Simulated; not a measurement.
Crystal: LaSb.

```
CELL_PARAMETERS angstrom
0.00000 3.24500 3.24500
3.24500 0.00000 3.24500
3.24500 3.24500 0.00000
ATOMIC_POSITIONS crystal
La 0.00000 0.00000 0.00000
Sb 0.50000 0.50000 0.50000
```

```yaml
Program: an electronic-structure code
Task: relaxation of cell and atoms
Functional: r2SCAN
Potentials_or_basis: built-in PAW
Cutoff: "500 eV (not typed: the program's choice for these potentials)"
k_mesh: 7 × 7 × 7
Occupations: fermi-dirac, width 0.05 eV
Spin: no spin polarisation
Hubbard_terms: La f U = 8 eV
```

At the start: volume 34.17 Å³/atom.

Task: How do energy, volume and symmetry change on relaxing?

Result: It ends after 5 steps and the volume is 35.71 Å³/atom (+4.5 %); space group Fm-3m (No. 225, to 0.05 Å).

Step by step:
| step | energy change (eV) | largest force (eV/Å) | volume (Å³) |
| --- | --- | --- | --- |
| 1 | 0.0000 | 0.0000 | 68.34 |
| 2 | -0.0101 | 0.0000 | 73.88 |
| 3 | -0.0239 | 0.0000 | 71.59 |
| 4 | -0.0240 | 0.0000 | 71.41 |
| 5 | -0.0244 | 0.0000 | 71.41 |

Final structure:
```cif
data_structure
_symmetry_space_group_name_H-M 'P 1'
_symmetry_Int_Tables_number 1
_cell_length_a 4.6569
_cell_length_b 4.6569
_cell_length_c 4.6569
_cell_angle_alpha 60.000
_cell_angle_beta 60.000
_cell_angle_gamma 60.000
_cell_volume 71.41
loop_
_atom_site_label
_atom_site_type_symbol
_atom_site_fract_x
_atom_site_fract_y
_atom_site_fract_z
_atom_site_occupancy
La1 La 0.00000 0.00000 0.00000 1
Sb1 Sb 0.50000 0.50000 0.50000 1
```

Caveat: the magnetic or orbital state may not be the lowest; the plane-wave basis is chosen anew once the cell has moved, so the energies of steps on either side of that aren't comparable; U without spin polarisation on a metal has little footing; the PAW data sets come from PBE, with cores solved anew for the run's functional, which leaves a small shift of forces and pressure; the U is typed as a test and isn't derived for this compound.

Cost: the r2SCAN+U cell relaxation behind this (2 atoms in its input) needed 17 s on 2 threads of Arm Neoverse V1, with a peak memory of 0.6 GiB. The command was `dft run input.yaml --threads 2 --pin off --max-ram 5632MiB --backend cpu --events-out ev --progress --plain --runs-dir out`. The host was shared, and the program was a development build.
